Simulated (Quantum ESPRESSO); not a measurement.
SrC2:

```
Sr C
1.0
    -2.05715    2.05715    3.38300
     2.05715   -2.05715    3.38300
     2.05715    2.05715   -3.38300
Sr C
1 2
Direct
  0.00000 0.00000 0.00000
  0.58800 0.58800 0.00000
  0.41200 0.41200 0.00000
```

Base run:

| Quantity | Value |
| --- | --- |
| Program | Quantum ESPRESSO 7.5 |
| Functional | PBEsol |
| Potentials or basis | GBRV 1.5 PBEsol |
| Cutoff | 612 eV |
| Density cutoff | 4898 eV |
| k mesh | 9 × 9 × 9 |
| Occupations | fermi-dirac, width 0.05 eV |
| Spin | no spin polarisation |

Its results: band gap on the k mesh 1.84 eV, indirect (least direct gap 2.61 eV); pressure 5.5 GPa; largest force 7.139 eV/Å.

**Question.** The run is repeated on the same cell with these changes: functional from PBEsol to PBE; potentials or basis from GBRV 1.5 PBEsol to SSSP 1.3 efficiency PBE; cutoff from 612 eV to 748 eV; density cutoff from 4898 eV to 5987 eV. What comes out?

**Answer.** Band gap on the k mesh 1.97 eV, indirect (least direct gap 2.72 eV); pressure 7.2 GPa; largest force 6.667 eV/Å.

Caveats: forces of over 1 eV/Å show positions far from the minimum, so gaps and moduli don't describe the material at rest.

A k mesh can miss the band edges.

Wall time of the runs with 3 atoms in the input: PBEsol band structure, 44 s; PBE band structure, 63 s. They ran on 2 MPI ranks of Intel Xeon Platinum 8259CL (Skylake/Cascade Lake). The times give a sense of scale, and aren't a controlled comparison. The hosts were shared, so the times are rough.
